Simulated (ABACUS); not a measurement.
Here is an ABACUS 3.10.1 calculation.

File INPUT:

```
INPUT_PARAMETERS
suffix              SiOs
calculation         scf
basis_type          lcao
pseudo_dir          ./
orbital_dir         ./
symmetry            1
dft_functional      pbe
ecutwfc             100
pseudo_rcut         10
nspin               1
nbands              14
ks_solver           genelpa
smearing_method     fd
smearing_sigma      0.00367493
scf_thr             1e-07
scf_nmax            100
mixing_type         broyden
mixing_beta         0.7
cal_force           1
cal_stress          1
out_mul             1
```

The input STRU:

```
ATOMIC_SPECIES
Os 190.2300 Os.upf
Si 28.0850 Si.upf

NUMERICAL_ORBITAL
Os_confined-atom_7au_3s2p2d1f.orb
Si_confined-atom_7au_2s2p1d.orb

LATTICE_CONSTANT
1.8897261246

LATTICE_VECTORS
2.9377890000 0.0000000000 0.0000000000
0.0000000000 2.9377890000 0.0000000000
0.0000000000 0.0000000000 2.9377890000

ATOMIC_POSITIONS
Direct

Os
0.0
1
0.0000000000 0.0000000000 0.0000000000 1 1 1

Si
0.0
1
0.5000000000 0.5000000000 0.5000000000 1 1 1
```

Contents of KPT:

```
K_POINTS
0
Gamma
9 9 9 0 0 0
```

Potentials or basis: PseudoDojo NC SR 0.4.1 PBE standard, DZP LCAO (the cutoffs set its grid).

The run is started by

```bash
$ OMP_NUM_THREADS=1 mpirun -np 4 abacus > log
```

Q: What does it give for the Mulliken charges?

A: Os +0.07; Si -0.07 e.

Q: Predict the band gap on the k mesh.

A: None (metal or under the smearing width).

Caveat: the atomic orbitals were generated for these runs and aren't a published set; the basis of atomic orbitals isn't converged, which shifts pressures, moduli and gaps. The run has no spin-orbit coupling, so splittings on Os are missing.

The PBE single point behind this (2 atoms in its input) took 3.8 s (wall time) on 4 MPI ranks of AMD EPYC 7B13 (Zen 3). The host was shared, so the time is rough.
